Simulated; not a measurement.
Here is a calculation.

Contents of input.yaml:

```yaml
crystal:
  lattice:
    - [1.8251794314, 1.053767836, 9.9444565052]
    - [-1.8251794314, 1.053767836, 9.9444565052]
    - [0.0, -2.107535672, 9.9444565052]
  atoms:
    - { symbol: Te, position: [0.77174725, 0.77174725, 0.77174725] }
    - { symbol: Te, position: [0.22825275, 0.22825275, 0.22825275] }
    - { symbol: Ti, position: [0.37783737, 0.37783737, 0.37783737] }
    - { symbol: Ti, position: [0.62216263, 0.62216263, 0.62216263] }
    - { symbol: P, position: [0.0, 0.0, 0.0] }
hamiltonian:
  xc: pbesol
  pseudopotentials: { kind: paw }
  hubbard: { sites: [{ species: Ti, l: d, u_eff: 3.0 }] }
kpoints:
  mp_grid: { grid: [6, 6, 6] }
scf:
  occupations: { method: fermi_dirac, width: 0.05 }
output:
  forces: true
  stress: true
  eigenvalues: true
```

Potentials or basis: built-in PAW.

Command:

```sh
$ dft run input.yaml --threads 2 --pin off --max-ram 5632MiB --backend cpu --events-out ev --progress --plain --runs-dir out
```

Task: Predict the pressure.

Result: -0.9 GPa.

Task: Estimate the band gap on the k mesh.

Result: None (metal or under the smearing width).

Task: Estimate the largest force.

Result: 0.031 eV/Å.

Forces in eV/Å, atoms in the order of the input:
```
Te   0.000  0.000 -0.009
Te   0.000  0.000  0.009
Ti   0.000  0.000  0.031
Ti   0.000  0.000 -0.031
P    0.000  0.000  0.000
```

Caveat: U without spin polarisation on a metal has little footing; the PAW data sets come from PBE, with cores solved anew for the run's functional, which leaves a small shift of forces and pressure; the U is typed as a test and isn't derived for this compound. Spin-orbit coupling is left out, which matters for the levels of Te.

The PBEsol+U single point behind this (5 atoms in its input) needed 8.8 s of wall time on 2 threads of Arm Neoverse V1, with a peak memory of 0.55 GiB. The host was shared, and the program was a development build.
